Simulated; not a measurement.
# AlGaN2 (P-4m2), rigid cleavage

These are results of DFT r2SCAN, scalar-relativistic, plane waves, PAW, not measurements. The runs took a 500 eV cutoff, a Γ-centred 7×7×3 mesh and Gaussian smearing (0.05 eV). No spin polarisation. Energies are free energies at this smearing, counted from the undisturbed cell; pressure is positive in compression.

Reference structure (as given, not relaxed at this level; it stands at -0.4 GPa, and it needn't be the usual structure):

```
Al Ga N
1.0
    -3.14088    0.00000    0.00000
     0.00000   -3.14088    0.00000
     0.00000    0.00000    8.84768
Al Ga N
2 2 4
Direct
  0.50000 0.50000 0.81545
  0.50000 0.50000 0.31545
  0.00000 0.00000 0.56545
  0.00000 0.00000 0.06545
  0.50000 0.00000 0.93458
  0.50000 0.00000 0.43458
  0.00000 0.50000 0.69632
  0.00000 0.50000 0.19632
```

The cut lies on the cell's a–b face, a (0 0 1) plane (indices in the standard cell, whose axes needn't be the Cartesian ones shown) of area 9.87 Å², between layers 1.16 Å apart. Vector c is lengthened by d along the normal with the atoms' Cartesian places fixed: one unrelaxed cut a cell.

```
d (Å) energy (J/m²)
-0.30           1.06
-0.15           0.25
 0.00           0.00
 0.25           0.64
 0.50           2.16
 0.75           4.05
 1.00           5.85
 1.50           8.24
 2.00           9.22
 3.00           9.80
 4.50           9.95
 6.00           9.99
```

Problem. Predict the traction dE/dd (GPa) at each point.

Solution.
| d (Å) | traction dE/dd (GPa) |
| --- | --- |
| -0.30 | -73.6 |
| -0.15 | -34.8 |
| 0.00 | 1.1 |
| 0.25 | 46.8 |
| 0.50 | 71.3 |
| 0.75 | 76.6 |
| 1.00 | 64.6 |
| 1.50 | 31.8 |
| 2.00 | 12.8 |
| 3.00 | 2.1 |
| 4.50 | 0.5 |
| 6.00 | 0.2 |

Time and hardware: 12 of the runs behind this (r2SCAN single point; inputs of 8 atoms) needed 8.1 to 23 s of wall time each (median 14 s), on 2 threads of Arm Neoverse V2. Launch command: `dft run input.yaml --threads 2 --pin off --max-ram 5120MiB --backend cpu --events-out ev --progress --plain --runs-dir out`. The hosts were shared, so the times are rough. The program was a development build.
